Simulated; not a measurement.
# ZrPt: a single-point run

Aim: a sound single-point run of ZrPt. The structure is shown as the input types it.

Program: an electronic-structure code. Level of theory: Kohn-Sham DFT, with the functional, basis and potentials that each input names (as first typed). These are calculated values, not measurements.

## Step 1: The system as given

Symmetry: Pm-3m, No. 221, cubic system. The conventional cell has a = 3.360 Å, b = 3.360 Å, c = 3.360 Å, α = 90.00°, β = 90.00°, γ = 90.00°. Around Zr (site symmetry m-3m) lie 8 Pt at 2.91 Å. Pt (site symmetry m-3m) is surrounded by 8 Zr at 2.91 Å.

Coordinates:

```xyz
2
Lattice="3.3601 0.0000 0.0000 0.0000 3.3601 0.0000 0.0000 0.0000 3.3601" Properties=species:S:1:pos:R:3 pbc="T T T"
Zr    1.6801    1.6801    1.6801
Pt    0.0000    0.0000    0.0000
```

## Step 2: The calculation

input.yaml reads:

```yaml
crystal:
  lattice:
    - [3.360111, 0.0, 0.0]
    - [0.0, 3.360111, 0.0]
    - [0.0, 0.0, 3.360111]
  atoms:
    - { symbol: Zr, position: [0.5, 0.5, 0.5] }
    - { symbol: Pt, position: [0.0, 0.0, 0.0] }
kpoints:
  mp_grid: { grid: [5, 5, 5] }
scf:
  occupations: { method: fermi_dirac, width: 0.05 }
  max_iter: 50
hamiltonian:
  xc: pbe
  pseudopotentials: { kind: all_electron, lapw: { basis_error: 0.001 } }
  hubbard: { sites: [{ species: Zr, l: d, u_eff: 20.0 }] }
output:
  forces: true
  stress: true
  eigenvalues: true
```

Started as:

```
> dft run input.yaml --threads 1 --pin off --max-ram 2048MiB --backend cpu --events-out ev --progress --plain --runs-dir out
```

Q: Will this input give a usable result? If not, why, and what should change?

The run converged and reported no error, with warnings (filled band counts differ across k points). It gives a pressure of 42 GPa, which is large; a structure far from rest gives such values too, whatever the setting.

In the input, hamiltonian.hubbard.sites is [{species: Zr, l: d, u_eff: 20.0}]. The U is far outside the few eV that correlated shells need; it reshapes the shell's occupations.

To check: delete hamiltonian.hubbard.sites.

Run times: of two timed runs behind this (inputs of 2 atoms), the shorter took 6.9 s of wall time and the longer 9.2 s, on one thread of Arm Neoverse V1. The hosts were shared, so the times are rough. The program was a development build.
